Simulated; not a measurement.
## ZrIr2 at several levels of theory

One geometry, relaxed with PBE, and single points on it; plane waves with PAW potentials, scalar-relativistic unless the row names spin-orbit coupling. No spin polarisation. Meshes are on the primitive cell of 6 atoms. Gaps are the least over mesh and band path; pressure is positive in compression. Smearing is Gaussian, 0.10 eV.

```cif
data_structure
_symmetry_space_group_name_H-M 'P 1'
_symmetry_Int_Tables_number 1
_cell_length_a 5.2491
_cell_length_b 5.2491
_cell_length_c 5.2491
_cell_angle_alpha 60.000
_cell_angle_beta 60.000
_cell_angle_gamma 60.000
_cell_volume 102.27
loop_
_atom_site_label
_atom_site_type_symbol
_atom_site_fract_x
_atom_site_fract_y
_atom_site_fract_z
_atom_site_occupancy
Zr1 Zr 0.50000 0.50000 0.50000 1
Zr2 Zr 0.75000 0.75000 0.75000 1
Ir1 Ir 0.12500 0.12500 0.12500 1
Ir2 Ir 0.62500 0.12500 0.12500 1
Ir3 Ir 0.12500 0.12500 0.62500 1
Ir4 Ir 0.12500 0.62500 0.12500 1
```

| level | cutoff (eV) | k mesh | gap (eV) | pressure (GPa) | rough cost with bands (core-min) |
| --- | --- | --- | --- | --- | --- |
| PBE | 420 | 8×8×8 | 0 | 0.0 | 2.7 |
| r2SCAN | 500 | 8×8×8 | 0 | -4.0 | 4 |
| PBE with spin-orbit coupling | 420 | 8×8×8 | 0 | 0.1 | 6 |
| PBEsol | 420 | 8×8×8 | 0 | -7.9 | 2.7 |

Spin-orbit coupling is left out except in a row that names it, which matters for the bands of heavy elements.

Hardware for the timed runs behind this: one thread of Intel Xeon at 2.5 GHz (Skylake/Cascade Lake). The hosts were shared, and the program was a development build.
